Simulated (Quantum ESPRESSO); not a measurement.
# ZrSeS (P3m1) in Quantum ESPRESSO: equation of state

How stiff is ZrSeS in PBE, and what volume does it want? The cell is scaled to several volumes.

All numbers are computed with Quantum ESPRESSO 7.5; they aren't measurements. Logs are shortened: lines on timing, memory, paths and dates and some standing lists are left out, and cuts for length are marked.

## Step 1: The crystal as given

It takes space group P3m1 (No. 156, trigonal). The conventional cell has a = 3.750 Å, b = 3.750 Å, c = 6.235 Å, α = 90.00°, β = 90.00°, γ = 120.00°. Around Zr (site symmetry 3m) lie 3 S at 2.57 Å and 3 Se at 2.70 Å. Se (site symmetry 3m) has 3 Zr at 2.70 Å as nearest neighbours. Around S (site symmetry 3m) lie 3 Zr at 2.57 Å.

The cell comes from a database or a generator and needn't be the stable form of this composition.

## Step 2: Single point, PBE, 23.79 Å³/atom

pw.in reads:

```
&CONTROL
  calculation = 'scf'
  prefix = 'pwscf'
  outdir = './tmp'
  pseudo_dir = './pseudo'
  tprnfor = .true.
  tstress = .true.
  disk_io = 'nowf'
/
&SYSTEM
  ibrav = 0
  nat = 3
  ntyp = 3
  ecutwfc = 55
  ecutrho = 440
  nbnd = 19
  occupations = 'smearing'
  smearing = 'fd'
  degauss = 0.00367493
/
&ELECTRONS
  conv_thr = 6d-10
  electron_maxstep = 120
  mixing_beta = 0.5
/
ATOMIC_SPECIES
Zr    91.2240 Zr_pbe_v1.uspp.F.UPF
Se    78.9710 Se_pbe_v1.uspp.F.UPF
S     32.0600 s_pbe_v1.4.uspp.F.UPF
CELL_PARAMETERS angstrom
   3.6734712550    0.0000000000    0.0000000000
  -1.8367356275    3.1813194269    0.0000000000
   0.0000000000    0.0000000000    6.1075439383
ATOMIC_POSITIONS crystal
Zr     0.0000000000    0.0000000000    0.0125095500
Se     0.6666666667    0.3333333333    0.7533784300
S      0.3333333333    0.6666666667    0.2341120300
K_POINTS automatic
8 8 5 0 0 0
```

Potentials or basis: SSSP 1.3 efficiency PBE.

The run is started by

```
$ OMP_NUM_THREADS=1 pw.x -in pw.in > pw.out
```

pw.out:

```text
This program is part of the open-source Quantum ESPRESSO suite
     for quantum simulation of materials; please cite
         "P. Giannozzi et al., J. Phys.:Condens. Matter 21 395502 (2009);
         "P. Giannozzi et al., J. Phys.:Condens. Matter 29 465901 (2017);
         "P. Giannozzi et al., J. Chem. Phys. 152 154105 (2020);
     in publications or presentations arising from this work. More details at

     Message from routine setup:
     using ibrav=0 with symmetry is DISCOURAGED, use correct ibrav instead

     G-vector sticks info
     --------------------
     sticks:   dense  smooth     PW     G-vecs:    dense   smooth      PW
     Sum        1459     745    211                74999    26563    4223

     Using Slab Decomposition

     bravais-lattice index     =            0
     lattice parameter (alat)  =       6.9419  a.u.
     unit-cell volume          =     481.6673 (a.u.)^3
     number of atoms/cell      =            3
     number of atomic types    =            3
     number of electrons       =        24.00
     number of Kohn-Sham states=           19
     kinetic-energy cutoff     =      55.0000  Ry
     charge density cutoff     =     440.0000  Ry
     scf convergence threshold =      6.0E-10
     mixing beta               =       0.5000
     number of iterations used =            8  plain     mixing
     Exchange-correlation=  SLA  PW   PBX  PBC
                           (   1   4   3   4   0   0   0)

     celldm(1)=   6.941855  celldm(2)=   0.000000  celldm(3)=   0.000000
     celldm(4)=   0.000000  celldm(5)=   0.000000  celldm(6)=   0.000000

     crystal axes: (cart. coord. in units of alat)
               a(1) = (   1.000000   0.000000   0.000000 )
               a(2) = (  -0.500000   0.866025   0.000000 )
               a(3) = (   0.000000   0.000000   1.662608 )

     reciprocal axes: (cart. coord. in units 2 pi/alat)
               b(1) = (  1.000000  0.577350 -0.000000 )
               b(2) = (  0.000000  1.154701  0.000000 )
               b(3) = (  0.000000 -0.000000  0.601465 )

     PseudoPot. # 1 for Zr read from file:
     Zr_pbe_v1.uspp.F.UPF
     Pseudo is Ultrasoft + core correction, Zval = 12.0
     Generated by new atomic code, or converted to UPF format
     Using radial grid of  887 points,  6 beta functions with:
                l(1) =   0
                l(2) =   0
                l(3) =   1
                l(4) =   1
                l(5) =   2
                l(6) =   2
     Q(r) pseudized with  6 coefficients,  rinner =    1.200   1.200   1.200
                                                       1.200   1.200

     PseudoPot. # 2 for Se read from file:
     Se_pbe_v1.uspp.F.UPF
     Pseudo is Ultrasoft + core correction, Zval =  6.0
     Generated by new atomic code, or converted to UPF format
     Using radial grid of  877 points,  6 beta functions with:
                l(1) =   0
                l(2) =   0
                l(3) =   1
                l(4) =   1
                l(5) =   2
                l(6) =   2
     Q(r) pseudized with  8 coefficients,  rinner =    1.300   1.300   1.300
                                                       1.300   1.300

     PseudoPot. # 3 for S  read from file:
     s_pbe_v1.4.uspp.F.UPF
     Pseudo is Ultrasoft + core correction, Zval =  6.0
     Generated by new atomic code, or converted to UPF format
     Using radial grid of  907 points,  6 beta functions with:
                l(1) =   0
                l(2) =   0
                l(3) =   1
                l(4) =   1
                l(5) =   2
                l(6) =   2
     Q(r) pseudized with  8 coefficients,  rinner =    1.300   1.300   1.300
                                                       1.300   1.300

     atomic species   valence    mass     pseudopotential
     Zr               12.00    91.22400     Zr( 1.00)
     Se                6.00    78.97100     Se( 1.00)
     S                 6.00    32.06000     S ( 1.00)

      6 Sym. Ops. (no inversion) found

   Cartesian axes

     site n.     atom                  positions (alat units)
         1        Zr     tau(   1) = (   0.0000000   0.0000000   0.0207985  )
         2        Se     tau(   2) = (   0.5000000   0.2886751   1.2525733  )
         3        S      tau(   3) = (  -0.0000000   0.5773503   0.3892366  )

     number of k points=    40  Fermi-Dirac smearing, width (Ry)=  0.0037
                       cart. coord. in units 2pi/alat
        k(    1) = (   0.0000000   0.0000000   0.0000000), wk =   0.0062500
        k(    2) = (   0.0000000   0.0000000   0.1202929), wk =   0.0125000
        k(    3) = (   0.0000000   0.0000000   0.2405858), wk =   0.0125000
        k(    4) = (   0.0000000   0.1443376   0.0000000), wk =   0.0375000
        k(    5) = (   0.0000000   0.1443376   0.1202929), wk =   0.0375000
        k(    6) = (   0.0000000   0.1443376   0.2405858), wk =   0.0375000
[... 32 lines left out ...]
        k(   39) = (  -0.1250000  -0.5051815   0.1202929), wk =   0.0750000
        k(   40) = (  -0.1250000  -0.5051815   0.2405858), wk =   0.0750000

     Dense  grid:    74999 G-vectors     FFT dimensions: (  48,  48,  80)

     Smooth grid:    26563 G-vectors     FFT dimensions: (  36,  36,  60)

     Initial potential from superposition of free atoms

     starting charge      23.9977, renormalised to      24.0000

     negative rho (up, down):  5.983E-02 0.000E+00
     Starting wfcs are   21 randomized atomic wfcs

     Self-consistent Calculation

     iteration #  1     ecut=    55.00 Ry     beta= 0.50
     Davidson diagonalization with overlap
     ethr =  1.00E-02,  avg # of iterations =  4.1

     Threshold (ethr) on eigenvalues was too large:
     Diagonalizing with lowered threshold

     Davidson diagonalization with overlap
     ethr =  5.95E-04,  avg # of iterations =  1.3

     negative rho (up, down):  6.091E-02 0.000E+00

     total energy              =    -167.13599650 Ry
     estimated scf accuracy    <       0.14765269 Ry

     iteration #  2     ecut=    55.00 Ry     beta= 0.50
     Davidson diagonalization with overlap
     ethr =  6.15E-04,  avg # of iterations =  2.1
[... 78 lines left out ...]
     iteration # 11     ecut=    55.00 Ry     beta= 0.50
     Davidson diagonalization with overlap
     ethr =  3.55E-12,  avg # of iterations =  3.0

     negative rho (up, down):  6.226E-02 0.000E+00

     End of self-consistent calculation

          k = 0.0000 0.0000 0.0000 (  3357 PWs)   bands (ev):

   -41.6636 -19.7672 -19.6133 -19.6133  -5.7376  -4.3100   2.7199   4.3641
     4.3641   7.2239   7.4810   7.4810   8.7231   8.7231   9.4845  12.3391
    12.3391  12.7353  13.1768

          k = 0.0000 0.0000 0.1203 (  3339 PWs)   bands (ev):

   -41.6636 -19.7673 -19.6133 -19.6133  -5.6764  -4.4102   2.9771   4.3732
     4.3732   6.6295   7.4411   7.4411   8.7145   8.7145   9.7052  12.4499
    12.4499  12.9463  13.5676
[... 223 lines left out ...]
          k =-0.1250-0.5052 0.2406 (  3318 PWs)   bands (ev):

   -41.6439 -19.8638 -19.7036 -19.6938  -4.6913  -4.2667   2.8988   3.8336
     4.6114   5.0014   5.7617   6.1041   8.6508  10.2339  10.6105  12.2145
    13.3494  13.9346  14.8900

     the Fermi energy is     7.7788 ev

!    total energy              =    -167.16862913 Ry
     estimated scf accuracy    <          1.5E-11 Ry
     smearing contrib. (-TS)   =      -0.00000423 Ry
     internal energy E=F+TS    =    -167.16862490 Ry

     The total energy is F=E-TS. E is the sum of the following terms:
     one-electron contribution =     -52.92540118 Ry
     hartree contribution      =      34.94547680 Ry
     xc contribution           =     -56.05655389 Ry
     ewald contribution        =     -93.13214663 Ry

     convergence has been achieved in  11 iterations

     negative rho (up, down):  6.226E-02 0.000E+00

     Forces acting on atoms (cartesian axes, Ry/au):

     atom    1 type  1   force =     0.00000000    0.00000000    0.00556303
     atom    2 type  2   force =     0.00000000    0.00000000   -0.03427929
     atom    3 type  3   force =     0.00000000    0.00000000    0.02871626

     Total force =     0.045063     Total SCF correction =     0.000002

     Computing stress (Cartesian axis) and pressure

     negative rho (up, down):  6.226E-02 0.000E+00
          total   stress  (Ry/bohr**3)                   (kbar)     P=       61.91
   0.00041329   0.00000000   0.00000000           60.80        0.00        0.00
   0.00000000   0.00041329   0.00000000            0.00       60.80        0.00
   0.00000000   0.00000000   0.00043599            0.00        0.00       64.14

=------------------------------------------------------------------------------=
   JOB DONE.
=------------------------------------------------------------------------------=
```

Wall time 84 s (1 thread of Arm Neoverse V1, shared host); peak memory 0.33 GiB.

What came out:

```yaml
Free_energy: -2274.4451 eV
Pressure: 6.2 GPa
Largest_force: 0.881 eV/Å
Band_gap_on_the_k_mesh: 0.63 eV, indirect (least direct gap 1.24 eV)
```

Caveat: an odd mesh through Γ misses points on the zone boundary, where band edges often lie; this functional lacks dispersion, which binds the layers, so the pressure and a relaxed spacing across them are unreliable.

## Step 3: Single point, PBE, 24.30 Å³/atom

pw.in: that of step 2 with these lines changed.

```diff
@@ -30,5 +30,5 @@
 CELL_PARAMETERS angstrom
-   3.6734712550    0.0000000000    0.0000000000
-  -1.8367356275    3.1813194269    0.0000000000
-   0.0000000000    0.0000000000    6.1075439383
+   3.6993416233    0.0000000000    0.0000000000
+  -1.8496708116    3.2037238230    0.0000000000
+   0.0000000000    0.0000000000    6.1505562282
 ATOMIC_POSITIONS crystal
```

Potentials or basis: SSSP 1.3 efficiency PBE.

The run is started by

```
$ OMP_NUM_THREADS=1 pw.x -in pw.in > pw.out
```

It took 83 s on 1 thread of Arm Neoverse V1, shared host; peak memory 0.34 GiB.

Results (log left out):

| Item | Value |
| --- | --- |
| Free energy | -2274.4937 eV |
| Pressure | 4.1 GPa |
| Largest force | 0.613 eV/Å |
| Band gap on the k mesh | 0.66 eV, indirect (least direct gap 1.25 eV) |

Caveat: an odd mesh through Γ misses points on the zone boundary, where band edges often lie; this functional lacks dispersion, which binds the layers, so the pressure and a relaxed spacing across them are unreliable.

## Step 4: Single point, PBE, 24.80 Å³/atom

pw.in: that of step 3 with these lines changed.

```diff
@@ -30,5 +30,5 @@
 CELL_PARAMETERS angstrom
-   3.6993416233    0.0000000000    0.0000000000
-  -1.8496708116    3.2037238230    0.0000000000
-   0.0000000000    0.0000000000    6.1505562282
+   3.7248551304    0.0000000000    0.0000000000
+  -1.8624275651    3.2258191683    0.0000000000
+   0.0000000000    0.0000000000    6.1929751978
 ATOMIC_POSITIONS crystal
```

The run is started by

```
$ OMP_NUM_THREADS=1 pw.x -in pw.in > pw.out
```

Run time: 85 s. Hardware: 1 thread of Arm Neoverse V1, shared host; peak memory 0.35 GiB.

It converged, with:

* Free energy: -2274.5233 eV
* Pressure: 2.2 GPa
* Largest force: 0.363 eV/Å
* Band gap on the k mesh: 0.68 eV, indirect (least direct gap 1.26 eV)

Caveat: an odd mesh through Γ misses points on the zone boundary, where band edges often lie; this functional lacks dispersion, which binds the layers, so the pressure and a relaxed spacing across them are unreliable.

## Step 5: Single point, PBE, 25.31 Å³/atom

pw.in: that of step 4 with these lines changed.

```diff
@@ -30,5 +30,5 @@
 CELL_PARAMETERS angstrom
-   3.7248551304    0.0000000000    0.0000000000
-  -1.8624275651    3.2258191683    0.0000000000
-   0.0000000000    0.0000000000    6.1929751978
+   3.7500238339    0.0000000000    0.0000000000
+  -1.8750119169    3.2476159049    0.0000000000
+   0.0000000000    0.0000000000    6.2348208942
 ATOMIC_POSITIONS crystal
```

The run is started by

```
$ OMP_NUM_THREADS=1 pw.x -in pw.in > pw.out
```

It took 87 s on 1 thread of Arm Neoverse V1, shared host; peak memory 0.35 GiB.

It converged, with:

```yaml
Free_energy: -2274.5358 eV
Pressure: 0.5 GPa
Largest_force: 0.131 eV/Å
Band_gap_on_the_k_mesh: 0.71 eV, indirect (least direct gap 1.27 eV)
```

Caveat: an odd mesh through Γ misses points on the zone boundary, where band edges often lie; this functional lacks dispersion, which binds the layers, so the pressure and a relaxed spacing across them are unreliable.

## Step 6: Single point, PBE, 25.82 Å³/atom

pw.in: that of step 5 with these lines changed.

```diff
@@ -30,5 +30,5 @@
 CELL_PARAMETERS angstrom
-   3.7500238339    0.0000000000    0.0000000000
-  -1.8750119169    3.2476159049    0.0000000000
-   0.0000000000    0.0000000000    6.2348208942
+   3.7748591526    0.0000000000    0.0000000000
+  -1.8874295762    3.2691239218    0.0000000000
+   0.0000000000    0.0000000000    6.2761123021
 ATOMIC_POSITIONS crystal
```

Potentials or basis: SSSP 1.3 efficiency PBE.

The run is started by

```
$ OMP_NUM_THREADS=1 pw.x -in pw.in > pw.out
```

Wall time 86 s (1 thread of Arm Neoverse V1, shared host); peak memory 0.36 GiB.

The run converged. Its results:

* Free energy: -2274.5327 eV
* Pressure: -1.1 GPa
* Largest force: 0.191 eV/Å
* Band gap on the k mesh: 0.73 eV, indirect (least direct gap 1.27 eV)

Caveat: an odd mesh through Γ misses points on the zone boundary, where band edges often lie; this functional lacks dispersion, which binds the layers, so the pressure and a relaxed spacing across them are unreliable.

## Step 7: Single point, PBE, 26.32 Å³/atom

pw.in: that of step 6 with these lines changed.

```diff
@@ -30,5 +30,5 @@
 CELL_PARAMETERS angstrom
-   3.7748591526    0.0000000000    0.0000000000
-  -1.8874295762    3.2691239218    0.0000000000
-   0.0000000000    0.0000000000    6.2761123021
+   3.7993719119    0.0000000000    0.0000000000
+  -1.8996859559    3.2903525940    0.0000000000
+   0.0000000000    0.0000000000    6.3168674201
 ATOMIC_POSITIONS crystal
```

The run is started by

```
$ OMP_NUM_THREADS=1 pw.x -in pw.in > pw.out
```

It took 89 s on 1 thread of Arm Neoverse V1, shared host; peak memory 0.37 GiB.

It converged, with:

* Free energy: -2274.5156 eV
* Pressure: -2.5 GPa
* Largest force: 0.384 eV/Å
* Band gap on the k mesh: 0.75 eV, indirect (least direct gap 1.28 eV)

Caveat: an odd mesh through Γ misses points on the zone boundary, where band edges often lie; this functional lacks dispersion, which binds the layers, so the pressure and a relaxed spacing across them are unreliable.

(Continued in part 2 of 2.)
